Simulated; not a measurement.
**EuPtAs (I4_1md): equation of state**

The task here is to estimate one member of a computed series from the others.

Program: an electronic-structure code. Level of theory: DFT PBE+U (U_eff = 6 eV on Eu 4f), scalar-relativistic, plane waves, PAW. These are calculated values, not measurements.

These runs use a low cutoff (300 eV) and a coarse mesh on purpose, to show what cheap settings give: their numbers aren't properties of the material.

## The structure to begin with

It takes space group I4_1md (No. 109, tetragonal). Conventional cell: a = 4.299 Å, b = 4.299 Å, c = 15.092 Å, α = 90.00°, β = 90.00°, γ = 90.00°. Around Eu (site symmetry 2mm) lie 6 As at 3.28 to 3.34 Å and 6 Pt at 3.29 to 3.30 Å. As (site symmetry 2mm) has 3 Pt at 2.49 to 2.50 Å and 6 Eu at 3.28 to 3.34 Å as nearest neighbours. Pt (site symmetry 2mm) is surrounded by 3 As at 2.49 to 2.50 Å.

Structure file:

```cif
data_structure
_symmetry_space_group_name_H-M 'I4_1md'
_symmetry_Int_Tables_number 109
_cell_length_a 4.2990
_cell_length_b 4.2990
_cell_length_c 15.0923
_cell_angle_alpha 90.000
_cell_angle_beta 90.000
_cell_angle_gamma 90.000
_cell_volume 278.93
loop_
_atom_site_label
_atom_site_type_symbol
_atom_site_symmetry_multiplicity
_atom_site_Wyckoff_symbol
_atom_site_fract_x
_atom_site_fract_y
_atom_site_fract_z
_atom_site_occupancy
Eu1 Eu 4 a 0.50000 0.50000 0.00013 1
As1 As 4 a 0.00000 0.00000 0.08095 1
Pt1 Pt 4 a 0.00000 0.50000 0.16599 1
```

This cell comes from an earlier session at PBE+U (U_eff = 6 eV on Eu 4f): 23.244 Å³/atom at 0.03 GPa, on a 6×6×6 mesh. The large moments point both ways and cancel.

Volume factors to run: 0.980, 1.020, 0.960, 1.040.

Set-up of the first run:

input.yaml

```yaml
crystal:
  lattice:
    - [-2.1350795024, 2.1350795024, 7.4955089686]
    - [2.1350795024, -2.1350795024, 7.4955089686]
    - [2.1350795024, 2.1350795024, -7.4955089686]
  atoms:
    - { symbol: Eu, position: [0.7501270727, 0.7501270727, 0.0], spin: 7.61 }
    - { symbol: Eu, position: [0.5001270727, 1.0001270727, 0.5], spin: -7.61 }
    - { symbol: As, position: [0.3309526157, 0.3309526157, 0.0] }
    - { symbol: As, position: [0.0809526157, 0.5809526157, 0.5] }
    - { symbol: Pt, position: [0.9159943717, 0.4159943717, 0.5] }
    - { symbol: Pt, position: [0.1659943717, 0.1659943717, 0.0] }
basis:
  ecutwfc: 300
  ecutrho_ratio: 4
kpoints:
  mp_grid: { grid: [6, 6, 6] }
hamiltonian:
  xc: pbe
  hubbard:
    sites:
      - { species: Eu, l: f, u_eff: 6.0, starting_ns: start.occupation_matrices }
    ns_hold: { iters: 6 }
scf:
  occupations: { method: gaussian, width: 0.05 }
  lower_state_search: "off"
output:
  forces: true
  stress: true
  eigenvalues: true
  populations: true
magnetization:
  spin_polarized: true
relax:
  f_tol: 0.01
  max_steps: 40
  cell: { stress_tol: 0.1, fix: [volume] }
```

start.occupation_matrices holds the open shells' occupation matrices from the neighbouring geometry.

Command:

```console
dft run input.yaml --threads 4 --pin off --max-ram 10240MiB --backend cpu --events-out ev --progress --plain --runs-dir out
```

Among the steps run: Scaling the volume by 0.980; Scaling the volume by 1.020; Scaling the volume by 0.960; Scaling the volume by 1.040.

One table of the session follows, with a row left open; its other results are not shown here.

It belongs to the step «Energy and pressure against volume». 

```
volume (Å³/atom)  energy (meV/atom)  pressure (GPa)  moment of atom 1 (μB)
          22.314               9.36            3.46                   6.90
          22.779                  ?               ?                      ?
          23.244               0.00            0.03                   6.91
          23.709               1.74           -1.44                   6.92
          24.174               7.98           -2.77                   6.93
```

Q: Estimate the row for volume (Å³/atom) = 22.779 from the others.

Worked estimate for «energy (meV/atom)». A straight line through the neighbours (22.314, 9.36) and (23.244, 0.00) gives 9.36 + (0.00 − 9.36) × (22.779 − 22.314) / (23.244 − 22.314) = 4.68; a parabola fitted to 3 rows on both sides gives 2.54.

**Answer.** energy (meV/atom): 2.48; pressure (GPa): 1.65; moment of atom 1 (μB): 6.91. In «energy (meV/atom)» the line misses by +2.20 and the parabola by +0.06.

Limits of these values: Warnings in the runs' records: filled band counts differ across k points, cutoff below recommended.

Time and hardware: 5 of the runs behind this (inputs of 6 atoms) needed 2.9 to 3.6 min of wall time each (median 3 min), on 4 threads of Arm Neoverse V1. The hosts were shared, so the times are rough. The program was a development build.
